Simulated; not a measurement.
Band alignment of van der Waals layers

Plane-wave DFT, PBE (D3 dispersion in the geometry where needed), scalar-relativistic PAW potentials, cutoff 420 eV, no spin-orbit coupling; no spin polarisation. Each layer was relaxed alone in vacuum; layers built from a prototype may never have been made or may have a lower form. Levels count down from the vacuum level.

| layer | valence top (eV) | conduction bottom (eV) |
| --- | --- | --- |
| SnS₂ (P-3m1 as a slab) | 6.77 | 5.19 |
| P (Pmna as a slab) | 4.92 | 4.19 |
| HC (P-3m1 as a slab, built from a prototype) | 4.72 | 1.28 |
| SnO (P4/nmm as a slab) | 5.40 | 2.36 |

Question: Line the vacuum levels up. What type is each pair, where do electrons and holes collect, and what gap is left across the pair?

Answer:
```csv
pair,type,electrons,holes,highest valence top to lowest conduction bottom (eV)
SnS₂ / P,III (broken),SnS₂,P,-0.27
SnS₂ / HC,III (broken),SnS₂,HC,-0.47
SnS₂ / SnO,II (staggered),SnS₂,SnO,0.21
P / HC,"II (staggered), close call",P,HC,0.53
P / SnO,I (straddling),P,P,0.73
HC / SnO,II (staggered),SnO,HC,2.36
```

Electrons fall to the conduction band that lies deepest under vacuum, holes rise to the shallowest valence band. Type II parts the carriers (detectors, tunnel transistors once the gap left is small), type I gathers them (emitters), and in type III charge moves over until a dipole builds up, so the rule fails there. It holds best for weak coupling; no stack was computed, and quasiparticle corrections widen the gap of a free layer by about 1 eV or more. That can turn type III into II. A close call has an offset or a gap across the pair under 0.1 eV in size, or puts a carrier in the layer whose edges move out most (as a rule the one with the wider gap) by a margin that the corrections can undo; such pairs can change type.

Cost: about 4.2 core-minutes for the runs cited, on Intel Xeon 6975P-C (Granite Rapids), Intel Xeon Processor @ 2.70GHz (shared hosts).